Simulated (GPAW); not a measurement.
Cu: relaxation of cell and atoms with PBEsol+D4

Cu:

```
CELL_PARAMETERS angstrom
0.00000 1.80750 1.80750
1.80750 0.00000 1.80750
1.80750 1.80750 0.00000
ATOMIC_POSITIONS crystal
Cu 0.00000 0.00000 0.00000
```

```yaml
Program: GPAW 26.7.0
Task: relaxation of cell and atoms
Functional: PBEsol
Dispersion: D4
Potentials_or_basis: PAW data sets generated in the run's folder for this functional
Cutoff: 600 eV
Basis: pw
k_mesh: 13 × 13 × 13
Occupations: fermi-dirac, width 0.05 eV
Spin: no spin polarisation
Target_pressure: -2 GPa
Maxiter: 150
Optimizer: FIRE
Fmax: 0.05 eV/Å
Max_steps: 40
Target_pressure: -2 GPa
Convergence: density=1e-05 forces=0.0001
```

The relaxed volume is 11.32 Å³/atom. The relaxed cell is a = 2.520 Å, b = 2.520 Å, c = 2.520 Å, α = 60.00°, β = 60.00°, γ = 60.00° and the space group after relaxing (to 0.05 Å) is Fm-3m (No. 225). The energy change on relaxing (the enthalpy is what falls) is -16.7 meV/atom. The ionic steps are 9 and the pressure after relaxing is -2.4 GPa. The band gap on the k mesh is none (metal or under the smearing width) and the dispersion energy per atom is -0.337 eV.

The path:
| step | energy change (eV) | largest force (eV/Å) | pressure (GPa) | volume (Å³) |
| --- | --- | --- | --- | --- |
| 1 | 0.0000 | 0.0000 | -8.70 | 11.81 |
| 2 | -0.0081 | 0.0000 | -6.65 | 11.64 |
| 3 | -0.0163 | 0.0000 | -2.81 | 11.35 |
| 4 | -0.0168 | 0.0000 | 1.89 | 11.05 |
| 5 | -0.0171 | 0.0000 | 1.51 | 11.07 |
| 6 | -0.0174 | 0.0000 | 0.80 | 11.12 |
| 7 | -0.0176 | 0.0000 | -0.15 | 11.17 |
| 8 | -0.0174 | 0.0000 | -1.24 | 11.25 |
| 9 | -0.0167 | 0.0000 | -2.37 | 11.32 |

Final structure:
```xyz
1
Lattice="0.0000 1.7821 1.7821 1.7821 0.0000 1.7821 1.7821 1.7821 0.0000" Properties=species:S:1:pos:R:3 pbc="T T T"
Cu    0.0000    0.0000    0.0000
```

Levels at points of the mesh, in eV from the Fermi level:
```tsv
k point	band 2	band 3	band 4	band 5	band 6	band 7	band 8	band 9	band 10
(0.00, 0.00, 0.00)	-3.33	-3.33	-3.33	-2.45	-2.45	23.26	25.92	25.92	25.92
```

It took 92 s on 1 thread of Arm Neoverse V1 (shared host), peak memory 0.18 GiB.

Caveat: with this Cu data set, volumes or pressures lay over 1.5 % or 2 GPa off other programs in two to four cells of ten; the real-space grid changes only in steps as the cell moves; pairwise dispersion overbinds metals, which lowers pressure and volume.
